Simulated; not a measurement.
Calculated field gradients at the nuclei for V2O5 under strain

The cell is a diffraction structure from the COD, relaxed with PBE at fixed cell and then changed (z compressed by 1 %, ions relaxed).

```
CELL_PARAMETERS angstrom
3.56400 0.00000 0.00000
0.00000 11.51200 0.00000
0.00000 0.00000 4.32432
ATOMIC_POSITIONS crystal
V 0.00000 0.85150 0.11340
V 0.00000 0.14850 0.11340
V 0.50000 0.35150 0.88660
V 0.50000 0.64850 0.88660
O 0.00000 0.85485 0.47980
O 0.00000 0.14515 0.47980
O 0.50000 0.35485 0.52020
O 0.50000 0.64515 0.52020
O 0.00000 0.68089 0.99389
O 0.00000 0.31911 0.99389
O 0.50000 0.18089 0.00611
O 0.50000 0.81911 0.00611
O 0.00000 0.00000 0.00208
O 0.50000 0.50000 0.99792
```

Atoms are numbered from 1 in the order listed; like atoms form one site, named after its first atom.

All values are calculated (DFT, PBE, plane waves and PAW, scalar-relativistic, 420 eV cutoff, Γ-centred 7×2×6 k-points, Fermi–Dirac smearing 0.02 eV), not measured.

V_zz is the principal component of the electric field gradient with the largest magnitude, η = (V_xx − V_yy)/V_zz and C_Q = eQV_zz/h.

V-51: I = 7/2, Q = -52.00 mb; O-17: I = 5/2, Q = -25.58 mb. Q values from Pyykkö, Mol. Phys. 116, 1328 (2018).

Q: What field gradients does the calculation give at each kind of site?

A: 

```tsv
site	atoms (order as listed)	first shell	V_xx, V_yy, V_zz (10²¹ V/m²)	η	C_Q (MHz)
V	1, 2, 3, 4	5 O at 1.58–2.03 Å	0.16, 0.59, -0.75	0.57	0.945
O5	5, 6, 7, 8	1 V at 1.58 Å	0.18, 1.00, -1.18	0.69	0.729
O9	9, 10, 11, 12	3 V at 1.88–2.03 Å	0.78, 4.35, -5.13	0.69	3.18
O13	13, 14	2 V at 1.78 Å, angle 149°	2.99, 3.01, -6.00	0.00	3.71
```

At O13 V_zz points along the bisector of its two bonds (within 1°).

The run behind this (14 atoms in its input) took 23 s of wall time on 4 threads of Intel Xeon Platinum 8259CL (Skylake/Cascade Lake), with a peak memory of 0.85 GiB. The command was `dft run input.yaml --threads 4 --pin off --max-ram 8192MiB --backend cpu --events-out ev --progress --plain --runs-dir out`. The host was shared, so the time is rough. The program was a development build.
